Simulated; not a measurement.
## BW under changes of volume

One of the cells (10.376 Å³/atom); the others are scaled copies at fixed shape and fractional positions:

```
W B
1.0
     1.58091   -4.24112    0.00000
     1.58091    4.24112    0.00000
     0.00000    0.00000    3.09513
W B
2 2
Cartesian
  1.5809 3.0145 0.7738
  1.5809 -3.0145 2.3213
  1.5809 0.5176 0.7738
  1.5809 -0.5176 2.3213
```

The cell comes from a database or a generator and needn't be the stable form of this composition.

* Program: an electronic-structure code
* Functional: PBEsol
* Potentials or basis: built-in PAW
* Cutoff: 420 eV (not typed: the program's choice for these potentials)
* k mesh: 9 × 9 × 9
* Occupations: fermi-dirac, width 0.05 eV
* Spin: no spin polarisation

```tsv
volume (Å³/atom)	energy over the lowest point (meV/atom)	pressure (GPa)	largest force (eV/Å)
9.754	30.05	20.5	0.210
9.961	?	?	?
10.169	0.00	3.4	0.075
10.376	0.42	-3.9	0.037
10.584	9.79	-10.4	0.043
10.791	27.23	-16.3	0.097
10.999	51.94	-21.7	0.147
```

**Question.** What does the run at 9.961 Å³/atom give?

**Answer.** Energy over the lowest point 9.51 meV/atom; pressure 11.5 GPa; largest force 0.140 eV/Å.

Worked out: A Birch-Murnaghan fit of order 3 (a polynomial in V^(-2/3)) to the other rows has its minimum at 10.26 Å³/atom with B0 = V·E''(V) = 362 GPa and B' = 4.2 at fixed shape and positions, which overstates the stiffness. It gives 9.53 meV/atom at 9.961 Å³/atom, against the run's 9.51, and -dE/dV = 11.5 GPa, against 11.5.

Energies are extrapolated to zero smearing.

Caveats: the PAW data sets come from PBE, with cores solved anew for the run's functional, which leaves a small shift of forces and pressure.

Time and hardware: 7 timed runs behind this (PBEsol single point; inputs of 4 atoms) needed 4.4 to 6.9 s of wall time each (median 4.9 s), on one thread of Intel Xeon at 2.3 GHz. Launch command: `dft run input.yaml --threads 1 --pin off --max-ram 3584MiB --backend cpu --events-out ev --progress --plain --runs-dir out`. The hosts were shared, so the times are rough. The program was a development build.
